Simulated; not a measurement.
## A vibration from a frozen displacement in NbRu

All numbers below come from an electronic-structure code, DFT PBEsol, scalar-relativistic, plane waves, PAW. The runs took a 420 eV cutoff, a Γ-centred 16×16×16 mesh and Gaussian smearing (0.15 eV). No spin polarisation. Energies are free energies at this smearing, counted from the undisturbed cell; pressure is positive in compression.

The undisturbed cell (as given, not relaxed at this level; it stands at -9.7 GPa, and it needn't be the usual structure):

```yaml
crystal:
  lattice:
    - [3.18400, 0.00000, 0.00000]
    - [0.00000, 3.18400, 0.00000]
    - [0.00000, 0.00000, 3.18400]
  atoms:
    - { symbol: Nb, position: [0.00000, 0.00000, 0.00000] }
    - { symbol: Ru, position: [0.50000, 0.50000, 0.50000] }
```

Every Ru atom is moved by x along the Cartesian unit vector (0.577, 0.577, 0.577); the cell and all other atoms stay fixed. The cell's volume is 32.28 Å³; the moved atoms weigh 101.070 u together and the others 92.906 u. Some rows repeat others by symmetry and weren't run.

```csv
x (Å),ΔE (meV/cell),total force on the moved atoms along the move (eV/Å),pressure (GPa)
-0.1000,10.54,0.2267,-9.1450
-0.0875,7.93,0.1919,-9.2837
-0.0750,5.73,0.1597,-9.4030
-0.0625,3.93,0.1297,-9.5034
-0.0500,2.48,0.1015,-9.5851
-0.0375,1.38,0.0747,-9.6485
-0.0250,0.61,0.0492,-9.6936
-0.0125,0.15,0.0244,-9.7207
0.0000,0.00,0.0000,-9.7298
0.0125,0.15,-0.0244,-9.7207
0.0250,0.61,-0.0492,-9.6936
0.0375,1.38,-0.0747,-9.6485
0.0500,2.48,-0.1015,-9.5851
0.0625,3.93,-0.1297,-9.5034
0.0750,5.73,-0.1597,-9.4030
0.0875,7.93,-0.1919,-9.2837
0.1000,10.54,-0.2267,-9.1450
```

What frequency belongs to this motion?

The force constant is k = −dF/dx = 1.954 eV/Å², from the parabola through x = -0.0125, 0 and 0.0125. In every cell the moved atoms swing against the rest, so the mass is μ = m₁m₂/(m₁ + m₂) = 48.408 u, and ν̃ = 521.5 cm⁻¹ × √(|k|/μ) = 105 cm⁻¹, at this cell's pressure of -9.7 GPa. To first order in x, and within 1 %, the force on every atom lies along the move and, within each of the two groups, in proportion to the atom's mass, so this is itself a mode at the zone centre of this cell.

How far does the harmonic law reach?

At x = -0.100 Å, kx²/2 = 9.77 meV against the computed 10.54 meV (+7.9 %): the well is still close to harmonic there.

In a metal these slopes depend on the k mesh and the smearing.

Run times: 9 of the runs behind this (PBEsol single point; inputs of 2 atoms) took 5.4 to 30 s of wall time each (median 21 s), on one thread of Arm Neoverse V1. Launch command: `dft run input.yaml --threads 1 --pin off --max-ram 2560MiB --backend cpu --events-out ev --progress --plain --runs-dir out`. The hosts were shared, and the program was a development build.
